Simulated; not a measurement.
**AlAs (F-43m): a single-point run**

Aim: a sound single-point run of AlAs (F-43m). The structure is shown as the input types it.

Method: DFT PBE, scalar-relativistic, plane waves, PAW.

1 further run of the same task is left out (set aside as unsound or not needed). Runs told in other sessions of the task aren't counted.

### 1 The structure to begin with

Symmetry: F-43m, No. 216, cubic system. Conventional cell: a = 10.825 Å, b = 10.825 Å, c = 10.825 Å, α = 90.00°, β = 90.00°, γ = 90.00°.

As a file:

```
CELL_PARAMETERS angstrom
0.00000 5.41272 5.41272
5.41272 0.00000 5.41272
5.41272 5.41272 0.00000
ATOMIC_POSITIONS crystal
Al 0.00000 0.00000 0.00000
As 0.75000 0.75000 0.75000
```

### 2 Input and run

input.yaml reads:

```yaml
crystal:
  lattice:
    - [0.0, 5.41272121, 5.41272121]
    - [5.41272121, 0.0, 5.41272121]
    - [5.41272121, 5.41272121, 0.0]
  atoms:
    - { symbol: Al, position: [0.0, 0.0, 0.0] }
    - { symbol: As, position: [0.75, 0.75, 0.75] }
basis:
  ecutwfc: 420
  ecutrho_ratio: 4
kpoints:
  mp_grid: { grid: [10, 10, 10] }
hamiltonian:
  xc: pbe
scf:
  occupations: { method: gaussian, width: 0.05 }
  max_iter: 75
output:
  forces: true
  stress: true
```

On the command line:

```sh
dft run input.yaml --threads 4 --pin off --max-ram 7168MiB --backend cpu --events-out ev --progress --plain --runs-dir out
```

Q: Will this input give a usable result? If not, why, and what should change?

This run ends as converged. That alone doesn't make the input a sound one.

Lengths in bohr were typed where ångström are read, so every distance is 1.89 times too long and the bonds are broken. The shortest distance in the input is 4.69 Å, between atoms 1 (Al) and 2 (As).

The cure: divide the lengths by 1.8897.
